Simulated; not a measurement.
# CaGe2Pd2 (I4/mmm): reference runs, part 2 of 2

**5. Single point, PBE, 18.03 Å³/atom (volume scaled by 0.96)**

input.yaml reads:

```yaml
crystal:
  lattice:
    - [-2.1254609113, 2.1254609113, 4.9877191435]
    - [2.1254609113, -2.1254609113, 4.9877191435]
    - [2.1254609113, 2.1254609113, -4.9877191435]
  atoms:
    - { symbol: Pd, position: [0.25, 0.75, 0.5] }
    - { symbol: Pd, position: [0.75, 0.25, 0.5] }
    - { symbol: Ge, position: [0.6237858, 0.6237858, 0.0] }
    - { symbol: Ge, position: [0.3762142, 0.3762142, 0.0] }
    - { symbol: Ca, position: [0.0, 0.0, 0.0] }
hamiltonian:
  xc: pbe
  pseudopotentials: { kind: paw }
kpoints:
  mp_grid: { grid: [9, 9, 9] }
scf:
  occupations: { method: fermi_dirac, width: 0.05 }
output:
  forces: true
  stress: true
  eigenvalues: true
```

Started as:

```sh
$ dft run input.yaml --threads 2 --pin off --max-ram 5120MiB --backend cpu --events-out ev --progress --plain --runs-dir out
```

It took 3 s on 2 threads of AMD EPYC 9B45 (Zen 5), shared host; peak memory 0.6 GiB.

Results (log left out):

* Free energy: -24355.9339 eV
* Pressure: 7.4 GPa
* Largest force: 0.354 eV/Å
* Band gap on the k mesh: none (metal or under the smearing width)

**6. Single point, PBE, 18.40 Å³/atom (volume scaled by 0.98)**

input.yaml, as its differences from that of step 5:

```diff
@@ -2,5 +2,5 @@
   lattice:
-    - [-2.1254609113, 2.1254609113, 4.9877191435]
-    - [2.1254609113, -2.1254609113, 4.9877191435]
-    - [2.1254609113, 2.1254609113, -4.9877191435]
+    - [-2.1401197256, 2.1401197256, 5.0221182936]
+    - [2.1401197256, -2.1401197256, 5.0221182936]
+    - [2.1401197256, 2.1401197256, -5.0221182936]
   atoms:
```

Potentials or basis: built-in PAW.

Started as:

```sh
$ dft run input.yaml --threads 2 --pin off --max-ram 5120MiB --backend cpu --events-out ev --progress --plain --runs-dir out
```

It took 2.9 s on 2 threads of AMD EPYC 9B45 (Zen 5), shared host; peak memory 0.6 GiB.

The run converged. Its results:

```yaml
Free_energy: -24356.0057 eV
Pressure: 4.9 GPa
Largest_force: 0.213 eV/Å
Band_gap_on_the_k_mesh: none (metal or under the smearing width)
```

**7. Single point, PBE, 18.78 Å³/atom**

input.yaml, as its differences from that of step 6:

```diff
@@ -2,5 +2,5 @@
   lattice:
-    - [-2.1401197256, 2.1401197256, 5.0221182936]
-    - [2.1401197256, -2.1401197256, 5.0221182936]
-    - [2.1401197256, 2.1401197256, -5.0221182936]
+    - [-2.1545804327, 2.1545804327, 5.0560525547]
+    - [2.1545804327, -2.1545804327, 5.0560525547]
+    - [2.1545804327, 2.1545804327, -5.0560525547]
   atoms:
```

Started as:

```sh
$ dft run input.yaml --threads 2 --pin off --max-ram 5120MiB --backend cpu --events-out ev --progress --plain --runs-dir out
```

Run time: 3.4 s. Hardware: 2 threads of AMD EPYC 9B45 (Zen 5), shared host; peak memory 0.61 GiB.

The run converged. Its results:

| Item | Value |
| --- | --- |
| Free energy | -24356.0492 eV |
| Pressure | 2.6 GPa |
| Largest force | 0.084 eV/Å |
| Band gap on the k mesh | none (metal or under the smearing width) |

**8. Single point, PBE, 19.15 Å³/atom (volume scaled by 1.02)**

input.yaml, as its differences from that of step 7:

```diff
@@ -2,5 +2,5 @@
   lattice:
-    - [-2.1545804327, 2.1545804327, 5.0560525547]
-    - [2.1545804327, -2.1545804327, 5.0560525547]
-    - [2.1545804327, 2.1545804327, -5.0560525547]
+    - [-2.1688495931, 2.1688495931, 5.0895373223]
+    - [2.1688495931, -2.1688495931, 5.0895373223]
+    - [2.1688495931, 2.1688495931, -5.0895373223]
   atoms:
@@ -22 +22,5 @@
   eigenvalues: true
+  write_density: true
+  write_potential: true
+  elf: true
+  volumetric_format: npy
```

Potentials or basis: built-in PAW.

Started as:

```sh
$ dft run input.yaml --threads 2 --pin off --max-ram 5120MiB --backend cpu --events-out ev --progress --plain --runs-dir out
```

What it wrote:

```text
Warning: RAYON_NUM_THREADS=2 ignored (pool sized by the plan → 2); use --threads N
Engine: dft, x86_64-unknown-linux-gnu
[... 72 lines left out ...]
  k-point 1: bands = ["-71.9294", "-71.9223", "-37.7102", "-37.7016", "-37.6563", "-37.6539", "-37.6476", "-37.6431", "-28.2291", "-11.6991", "-11.6315", "-11.6313", "-11.5763", "-11.5699", "-11.5649", "-11.5604", "-11.5600", "-11.5516", "-11.5126", "-9.2507", "-9.2497", "-9.2265", "2.1617", "4.8714", "7.4670", "8.1532", "8.4229", "8.6701", "9.2917", "9.7860", "10.2013", "10.3629", "10.4387", "10.7606", "10.8364", "12.0837", "12.3683", "13.2346", "13.8908", "15.4844", "16.1716", "16.8885", "16.9888", "17.5414", "17.7507"]
  k-point 2: bands = ["-71.9282", "-71.9235", "-37.7123", "-37.6819", "-37.6765", "-37.6520", "-37.6460", "-37.6448", "-28.2283", "-11.6991", "-11.6332", "-11.6323", "-11.5759", "-11.5689", "-11.5648", "-11.5617", "-11.5602", "-11.5525", "-11.5120", "-9.2596", "-9.2571", "-9.2252", "2.5160", "4.9465", "7.5718", "8.1754", "8.6958", "8.9677", "9.0337", "9.2444", "10.0228", "10.1613", "10.2401", "10.5756", "10.8246", "11.7887", "12.3975", "12.4615", "13.2596", "16.4227", "16.5961", "16.6135", "17.1761", "17.8460", "17.8870"]
  k-point 74: bands = ["-71.9296", "-71.9221", "-37.7077", "-37.7076", "-37.6544", "-37.6502", "-37.6501", "-37.6427", "-28.2290", "-11.6997", "-11.6328", "-11.6324", "-11.5793", "-11.5672", "-11.5607", "-11.5587", "-11.5584", "-11.5555", "-11.5116", "-9.2506", "-9.2459", "-9.2324", "2.9152", "3.5436", "7.5196", "8.4629", "8.4753", "8.6380", "9.1956", "9.4956", "9.5367", "9.9445", "10.4982", "11.0518", "11.2940", "12.1289", "14.0526", "14.7073", "15.2786", "16.0272", "16.2841", "16.2926", "16.4771", "16.5074", "17.4069"]
```

rho_z.tsv:

```text
# z_ang	rho[e/angstrom^3]
# format = dft-planar-average/11
# lattice	-2.168849593	2.168849593	5.089537322
# lattice	2.168849593	-2.168849593	5.089537322
# lattice	2.168849593	2.168849593	-5.089537322
# sites	5
# site	46	2.168849593	0.000000000	2.544768661
# site	46	0.000000000	2.168849593	2.544768661
# site	32	0.000000000	0.000000000	6.349562220
# site	32	0.000000000	0.000000000	3.829512424
# site	20	0.000000000	0.000000000	0.000000000
0.000000	1.509255e0
0.148558	1.440948e0
0.297116	1.261457e0
0.445674	1.030585e0
0.594232	8.080039e-1
0.742790	6.286773e-1
[... 32 lines left out ...]
5.645207	1.261457e0
5.793765	1.440948e0
```

v_z.tsv:

```text
# z_ang	v_es[eV]	v_tot[eV]
# format = dft-planar-average/11
# xc	pbe
# density_cutoff_ev	1680
# datasets	Pd=:simpson_from_first_knot:soft	Ge=:simpson_from_first_knot:soft	Ca=:simpson_from_first_knot:soft
# lattice	-2.168849593	2.168849593	5.089537322
# lattice	2.168849593	-2.168849593	5.089537322
# lattice	2.168849593	2.168849593	-5.089537322
# sites	5
# site	46	2.168849593	0.000000000	2.544768661
# site	46	0.000000000	2.168849593	2.544768661
# site	32	0.000000000	0.000000000	6.349562220
# site	32	0.000000000	0.000000000	3.829512424
# site	20	0.000000000	0.000000000	0.000000000
0.000000	3.450555e0	-7.963951e0
0.148558	3.544578e0	-7.847651e0
0.297116	3.820588e0	-7.501688e0
0.445674	4.259993e0	-6.944305e0
0.594232	4.832779e0	-6.216992e0
0.742790	5.499318e0	-5.374981e0
[... 32 lines left out ...]
5.645207	3.820588e0	-7.501688e0
5.793765	3.544578e0	-7.847651e0
```

Wall time 4 s (2 threads of AMD EPYC 9B45 (Zen 5), shared host); peak memory 0.62 GiB.

Results:

```
Free energy            : -24356.0675 eV
Pressure               : 0.6 GPa
Largest force          : 0.034 eV/Å
Band gap on the k mesh : none (metal or under the smearing width)
```

**9. Single point, PBE, 19.53 Å³/atom (volume scaled by 1.04)**

input.yaml, as its differences from that of step 8:

```diff
@@ -2,5 +2,5 @@
   lattice:
-    - [-2.1688495931, 2.1688495931, 5.0895373223]
-    - [2.1688495931, -2.1688495931, 5.0895373223]
-    - [2.1688495931, 2.1688495931, -5.0895373223]
+    - [-2.1829334267, 2.1829334267, 5.122587192]
+    - [2.1829334267, -2.1829334267, 5.122587192]
+    - [2.1829334267, 2.1829334267, -5.122587192]
   atoms:
@@ -22,5 +22 @@
   eigenvalues: true
-  write_density: true
-  write_potential: true
-  elf: true
-  volumetric_format: npy
```

Potentials or basis: built-in PAW.

Started as:

```sh
$ dft run input.yaml --threads 2 --pin off --max-ram 5120MiB --backend cpu --events-out ev --progress --plain --runs-dir out
```

Wall time 3.4 s (2 threads of AMD EPYC 9B45 (Zen 5), shared host); peak memory 0.62 GiB.

It converged, with:

```
Free energy            : -24356.0634 eV
Pressure               : -1.2 GPa
Largest force          : 0.142 eV/Å
Band gap on the k mesh : none (metal or under the smearing width)
```

**10. Single point, PBE, 19.90 Å³/atom (volume scaled by 1.06)**

input.yaml, as its differences from that of step 9:

```diff
@@ -2,5 +2,5 @@
   lattice:
-    - [-2.1829334267, 2.1829334267, 5.122587192]
-    - [2.1829334267, -2.1829334267, 5.122587192]
-    - [2.1829334267, 2.1829334267, -5.122587192]
+    - [-2.1968378361, 2.1968378361, 5.1552160156]
+    - [2.1968378361, -2.1968378361, 5.1552160156]
+    - [2.1968378361, 2.1968378361, -5.1552160156]
   atoms:
```

Started as:

```sh
$ dft run input.yaml --threads 2 --pin off --max-ram 5120MiB --backend cpu --events-out ev --progress --plain --runs-dir out
```

Run time: 3.1 s. Hardware: 2 threads of AMD EPYC 9B45 (Zen 5), shared host; peak memory 0.63 GiB.

It converged, with:

```
Free energy            : -24356.0392 eV
Pressure               : -2.9 GPa
Largest force          : 0.240 eV/Å
Band gap on the k mesh : none (metal or under the smearing width)
```

**11. Equation of state, PBE**

Potentials or basis: built-in PAW.

This step only gathers the single runs of the series.

Results:

```yaml
Equilibrium_volume: 19.27 Å³/atom
Bulk_modulus_at_fixed_shape_and_positions: 95 GPa
Pressure_derivative_of_the_bulk_modulus: 4.9
```

Energy against volume, from the lowest point:
```
volume (Å³/atom)  energy (meV/atom)
          17.650              47.42
          18.026              26.72
          18.401              12.36
          18.777               3.66
          19.153               0.00
          19.528               0.83
          19.904               5.66
```

Caveat: the cell was scaled at fixed shape and fractional positions, which overstates the stiffness of a crystal with free parameters, most of all of layers and chains.

**12. Overview**

```tsv
task	cell	gap on the mesh (eV)	pressure (GPa)	largest force (eV/Å)
single point	as given	none	2.6	0.08
single point	atoms moved at random, drawn with an rms of 0.05 Å	none	2.8	0.31
equation of state	as given	-	-	-
```

Alike in all rows: level PBE; potentials or basis built-in PAW; no spin polarisation; k mesh 9 × 9 × 9; cutoff (eV) 420; smearing fermi-dirac 0.05 eV.

Caveats: the cell was scaled at fixed shape and fractional positions, which overstates the stiffness of a crystal with free parameters, most of all of layers and chains (some runs).

Absolute energies hang on the potentials; compare differences alone.
